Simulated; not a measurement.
## BAs: moving B off its site

BAs, F-43m, a = 4.809 Å. The program: PBE, PAW, 420 eV, Γ-centred 10×10×10 mesh on 2 atoms, Gaussian smearing 0.05 eV; no spin polarisation.

```yaml
crystal:
  lattice:
    - [0.00000, 2.40441, 2.40441]
    - [2.40441, 0.00000, 2.40441]
    - [2.40441, 2.40441, 0.00000]
  atoms:
    - { symbol: B, position: [0.00000, 0.00000, 0.00000] }
    - { symbol: As, position: [0.75000, 0.75000, 0.75000] }
```

Atom 1 (B) moves by x along the unit vector (0.000, 0.000, 1.000), with its periodic images; all else is held. y is the free energy of the cell over the start, F the force along the path summed over the moved atoms. Symmetry makes y even in x.

```tsv
x (Å)	y (meV)	F (eV/Å)
-0.3000	672.6	4.21
-0.1500	177.0	2.32
0.0000	0.0	0.00
0.0375	11.2	-0.60
0.0750	?	?
0.1125	100.2	-1.77
0.1875	273.9	-2.85
0.2250	389.6	-3.33
0.2625	522.8	-3.77
```

Question: Fit y = c2 x² + c4 x⁴ to the energies of the other rows, give the force constant, and predict energy and force of the missing row.

Answer: Least squares on the rows shown. y = 7987.6 x² − 5736.9 x⁴. The force constant is 2 c2 = 16.0 eV/Å² (for all images moving together, not for a lone atom). With two atoms in a cubic cell this is the optical mode at Γ without the LO field: ω = 521.5 √(2 c2/μ) = 678 cm⁻¹ for μ = 9.45 u. The force −dy/dx at the missing row is -1.19 eV/Å (computed -1.19). At x = 0.0750 the fit asked for gives 44.7 meV. The run gave 44.7 meV, the same to the digits shown.

Time and hardware: 9 of the runs behind this (PBE single point; inputs of 2 atoms) needed 1.1 to 3.4 s of wall time each (median 2.6 s), on one thread of Intel Xeon 6975P-C (Granite Rapids). Launch command: `dft run input.yaml --threads 1 --pin off --max-ram 2560MiB --backend cpu --events-out ev --progress --plain --runs-dir out`. The hosts were shared, so the times are rough. The program was a development build.
